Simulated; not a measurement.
AlTeCl7: ²⁷Al NMR of the central transition

Cell: an entry of the Crystallography Open Database (COD), ions relaxed with PBE at fixed cell.

Space group P2_1/c (No. 14); a = 6.6000, b = 12.6750, c = 13.5780 Å, β = 105.72°.

```csv
site,Wyckoff,site symmetry,x,y,z
Al,4e,1,0.6483,0.4567,0.2216
Te,4e,1,0.1004,0.2531,0.1069
Cl9,4e,1,0.3766,0.1278,0.2876
Cl13,4e,1,0.9766,0.4200,0.2319
Cl17,4e,1,0.2122,0.1284,0.0062
Cl21,4e,1,0.5542,0.3940,0.3466
Cl25,4e,1,0.9054,0.3481,0.9652
Cl29,4e,1,0.8151,0.1540,0.1277
Cl33,4e,1,0.4491,0.3932,0.0790
```

One atom of each set is listed.

Method: Kohn–Sham DFT, PBE, plane waves and PAW, scalar-relativistic, 420 eV cutoff, Γ-centred 5×3×3 k-points, Fermi–Dirac smearing 0.02 eV.

²⁷Al has I = 5/2 and Q = 146.6 mb (Pyykkö 2018); at 23.5 T its Larmor frequency is ν₀ = 260.9 MHz. Only the quadrupole interaction is simulated: positions count from each site's isotropic chemical shift, and J coupling is left out, as are shift anisotropy and dipolar coupling, which fast spinning averages.

Q: Simulate the second-order pattern (fast magic-angle spinning, Gaussian broadening 0.07 kHz) of site Al (4 Cl at 2.11–2.18 Å).

A: The calculation gives C_Q = -4.74 MHz and η = 0.21, so ν_Q = 0.711 MHz and the centre of gravity lies at -2.01 ppm (-0.524 kHz).

```json
{"offset (kHz)": "-1.352", "height": "0"}
{"offset (kHz)": "-1.296", "height": "4"}
{"offset (kHz)": "-1.239", "height": "8"}
{"offset (kHz)": "-1.183", "height": "8"}
{"offset (kHz)": "-1.126", "height": "8"}
{"offset (kHz)": "-1.069", "height": "9"}
{"offset (kHz)": "-1.013", "height": "9"}
{"offset (kHz)": "-0.956", "height": "10"}
{"offset (kHz)": "-0.900", "height": "25"}
{"offset (kHz)": "-0.843", "height": "52"}
{"offset (kHz)": "-0.786", "height": "78"}
{"offset (kHz)": "-0.730", "height": "85"}
{"offset (kHz)": "-0.673", "height": "67"}
{"offset (kHz)": "-0.616", "height": "60"}
{"offset (kHz)": "-0.560", "height": "57"}
{"offset (kHz)": "-0.503", "height": "57"}
{"offset (kHz)": "-0.447", "height": "60"}
{"offset (kHz)": "-0.390", "height": "65"}
{"offset (kHz)": "-0.333", "height": "79"}
{"offset (kHz)": "-0.277", "height": "100"}
{"offset (kHz)": "-0.220", "height": "86"}
{"offset (kHz)": "-0.164", "height": "63"}
{"offset (kHz)": "-0.107", "height": "25"}
{"offset (kHz)": "-0.050", "height": "2"}
```

The run behind this (36 atoms in its input) needed 12 min of wall time on 4 threads of Arm Neoverse V1. Launch command: `dft run input.yaml --threads 4 --pin off --max-ram 8192MiB --backend cpu --events-out ev --progress --plain --runs-dir out`. The host was shared, so the time is rough. The program was a development build.
